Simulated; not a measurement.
## Cu2O (Cuprite): equation of state with SVWN5

Cu2O (Cuprite):

```xyz
6
Lattice="4.2600 0.0000 0.0000 0.0000 4.2600 0.0000 0.0000 0.0000 4.2600" Properties=species:S:1:pos:R:3 pbc="T T T"
Cu    3.1950    1.0650    3.1950
Cu    3.1950    3.1950    1.0650
Cu    1.0650    3.1950    3.1950
Cu    1.0650    1.0650    1.0650
O     2.1300    2.1300    2.1300
O     0.0000    0.0000    0.0000
```

```yaml
Program: an electronic-structure code
Task: equation of state
Functional: SVWN5
Potentials_or_basis: built-in PAW
Cutoff: 420 eV
Density_cutoff: 1680 eV
k_mesh: 6 × 6 × 6
Occupations: fermi-dirac, width 0.05 eV
Spin: no spin polarisation
```

```
Equilibrium volume : 12.05 Å³/atom (rough: see the caveat)
Bulk modulus       : 148 GPa (rough)
```

Energy against volume, from the lowest point:
```csv
volume (Å³/atom),energy (meV/atom)
12.112,0.00
12.369,3.66
12.627,11.67
12.885,23.49
13.142,38.77
13.400,57.03
13.658,77.89
```

All runs of the series together: 13 s on 2 threads of INTEL(R) XEON(R) PLATINUM 8581C CPU @ 2.10GHz (Emerald Rapids), on a shared host.

Caveat: the minimum lies near or beyond the end of the volumes run; the run has no spin polarisation.
